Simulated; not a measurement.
## Ideal shear of a crystal plane in AlN

Method: DFT r2SCAN, scalar-relativistic, plane waves, PAW. The runs took a 500 eV cutoff, a Γ-centred 8×8×2 mesh and Gaussian smearing (0.05 eV). No spin polarisation. Energies are free energies at this smearing, counted from the undisturbed cell; pressure is positive in compression.

Zero of the scan (relaxed at this level; this zinc-blende form isn't the usual structure):

```yaml
crystal:
  lattice:
    - [2.18490, -2.18490, 0.00000]
    - [2.18490, 0.00000, -2.18490]
    - [8.73960, 8.73960, 8.73960]
  atoms:
    - { symbol: Al, position: [0.00000, 0.00000, 0.39580] }
    - { symbol: Al, position: [0.33333, 0.33333, 0.22913] }
    - { symbol: Al, position: [0.66667, 0.66667, 0.56247] }
    - { symbol: Al, position: [0.00000, 0.00000, 0.89580] }
    - { symbol: Al, position: [0.33333, 0.33333, 0.72913] }
    - { symbol: Al, position: [0.66667, 0.66667, 0.06247] }
    - { symbol: N, position: [0.66667, 0.66667, 0.43747] }
    - { symbol: N, position: [0.00000, 0.00000, 0.27080] }
    - { symbol: N, position: [0.33333, 0.33333, 0.60413] }
    - { symbol: N, position: [0.66667, 0.66667, 0.93747] }
    - { symbol: N, position: [0.00000, 0.00000, 0.77080] }
    - { symbol: N, position: [0.33333, 0.33333, 0.10413] }
```

The cut lies on the cell's a–b face, a (1 -1 1) plane (indices in the standard cell, whose axes needn't be the Cartesian ones shown) of area 8.27 Å², between layers 1.89 Å apart. Vector c is tilted by f times 1·a + 0·b (length 3.090 Å) with the atoms' Cartesian places fixed: one unrelaxed fault a cell. The traction is dγ/du, the slope of γ against the slip u in Å. Some rows repeat others by symmetry and weren't run.

```
     f  γ (mJ/m²) traction (GPa)
0.0000          0             0.0
0.1000        215            13.9
0.2000        834            25.4
0.3000       1699            28.6
0.4000       2468            19.0
0.5000       2776             0.0
0.6000       2468           -19.0
0.7000       1699           -28.6
0.8000        834           -25.4
0.9000        215           -13.9
```

Task: Read off the first barrier and the stress needed to climb it, and compare with Frenkel's sinusoid.

Result: The first sampled maximum lies at f = 0.500, a slip of 1.54 Å, with γ ≈ 2776 mJ/m², which stands in for the unstable fault energy γ_us, and the steepest sampled slope before it is 28.6 GPa. A sinusoid γ = γ_us sin²(πu/λ) with its maximum there has λ = 3.09 Å and a largest slope πγ_us/λ = 28.2 GPa (1 mJ/m² per Å = 0.01 GPa). The stand-in is too high: the stress and forces give a traction of 21.8 GPa across the line at this point, so it is no saddle, and slip that bends off the line crosses lower.

Task: Is there a metastable fault on this line?

Result: Apart from points where γ returns to about zero, no local minimum shows among the samples, so at this sampling the line offers no fault for a dislocation to split on; a fault can still lie off the line.

The cut is rigid; relaxing the faces lowers these energies and usually the stresses.

Cost: 6 runs of about 5.1 core-minutes in all, on Intel Xeon Platinum 8259CL (Skylake/Cascade Lake) (shared hosts).